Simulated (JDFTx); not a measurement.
The system is TiH2.

```
Ti H
1.0
    -1.59650    1.59650    2.13350
     1.59650   -1.59650    2.13350
     1.59650    1.59650   -2.13350
Ti H
1 2
Direct
  0.00000 0.00000 0.00000
  0.25000 0.75000 0.50000
  0.75000 0.25000 0.50000
```

* Program: JDFTx 1.7.0 (patched build)
* Task: single point
* Functional: PBE
* Potentials or basis: PseudoDojo-SR-PBE-0.5-standard
* Cutoff: 1143 eV
* Density cutoff: 4572 eV
* k mesh: 12 × 12 × 12
* Occupations: fermi-dirac, width 0.05 eV
* Spin: no spin polarisation

On this cell: pressure -1.1 GPa; largest force under 0.003 eV/Å; band gap on the k mesh none (metal or under the smearing width).

The same run follows on a disturbed copy (atoms moved at random, drawn with an rms of 0.05 Å):

```
Ti H
1.0
    -1.59650    1.59650    2.13350
     1.59650   -1.59650    2.13350
     1.59650    1.59650   -2.13350
Ti H
1 2
Cartesian
  -0.0266 -0.0150 0.0369
  1.5928 0.0201 1.1053
  0.0207 1.6007 1.0660
```

What changes?

The energy (extrapolated to zero smearing) moves by +4.3 meV/atom; pressure -0.9 GPa; largest force 0.382 eV/Å; band gap on the k mesh none (metal or under the smearing width).

Forces on the atoms (eV/Å):
```
Ti   0.263  0.237 -0.144
H   -0.074 -0.160 -0.052
H   -0.189 -0.077  0.196
```

Stress tensor (GPa, compression positive):
```
-1.83 -0.02  0.47
-0.02  0.17  0.35
 0.47  0.35 -1.03
```

Caveats: forces may be off by hundredths of an eV/Å.

Of two timed runs behind this (PBE single point; inputs of 3 atoms), the shorter took 1.9 min of wall time and the longer 10 min, on one thread of Arm Neoverse V2. Launch command: `jdftx -c 1 -i TiH2.in -o TiH2.out`. The hosts were shared with other jobs, which can slow a run.
